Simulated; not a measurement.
Superlattices of relaxed bulk TaC (Fm-3m, 11.20 Å³/atom, gap on the mesh 0.00 eV) and TaN in the same structure; m/n counts planes of the exchanged element, first for TaC. Cell and atoms are relaxed, and the formation energy counts from both relaxed end members.

Computed with an electronic-structure code, DFT PBE, scalar-relativistic, plane waves, PAW.

Plane waves to 420 eV, a k mesh through Γ of 12×12×4 on the computed 12-atom cell and Gaussian smearing (0.10 eV); no spin polarisation.

Start (5/1 along [001]):

```
CELL_PARAMETERS angstrom
3.15762 0.00000 0.00000
0.00000 3.15762 0.00000
0.00000 0.00000 13.39663
ATOMIC_POSITIONS crystal
Ta 0.00000 0.00000 0.00000
Ta 0.50000 0.50000 0.16667
C 0.00000 0.00000 0.16667
C 0.50000 0.50000 0.00000
Ta 0.00000 0.00000 0.33333
Ta 0.50000 0.50000 0.50000
C 0.00000 0.00000 0.50000
C 0.50000 0.50000 0.33333
Ta 0.00000 0.00000 0.66667
Ta 0.50000 0.50000 0.83333
N 0.00000 0.00000 0.83333
C 0.50000 0.50000 0.66667
```

Question: What does the relaxation give?

Answer: The free energy falls by 2 meV/atom.

* formation energy (meV/atom): -6.8
* volume (Å³/atom): 11.14
* gap on the mesh (eV): 0

Relaxed structure:
```yaml
crystal:
  lattice:
    - [3.15836, 0.00000, 0.00000]
    - [0.00000, 3.15836, 0.00000]
    - [0.00000, 0.00000, 13.40361]
  atoms:
    - { symbol: Ta, position: [0.00000, 0.00000, 0.00344] }
    - { symbol: Ta, position: [0.50000, 0.50000, 0.16519] }
    - { symbol: C, position: [0.00000, 0.00000, 0.16727] }
    - { symbol: C, position: [0.50000, 0.50000, 0.99866] }
    - { symbol: Ta, position: [0.00000, 0.00000, 0.33333] }
    - { symbol: Ta, position: [0.50000, 0.50000, 0.50148] }
    - { symbol: C, position: [0.00000, 0.00000, 0.49939] }
    - { symbol: C, position: [0.50000, 0.50000, 0.33333] }
    - { symbol: Ta, position: [0.00000, 0.00000, 0.66323] }
    - { symbol: Ta, position: [0.50000, 0.50000, 0.83333] }
    - { symbol: N, position: [0.00000, 0.00000, 0.83333] }
    - { symbol: C, position: [0.50000, 0.50000, 0.66801] }
```

Spin-orbit coupling is left out, which matters for the bands of heavy elements. Spin polarisation was left out, and a magnetic state may lie lower.

Small energy differences in metals hang on the k mesh (about 10 mJ/m² or 1 to 2 meV/atom on the mesh of the relaxation).

The run took 3 min on 2 threads of Arm Neoverse V1, with other jobs on the host, peak memory 0.8 GiB.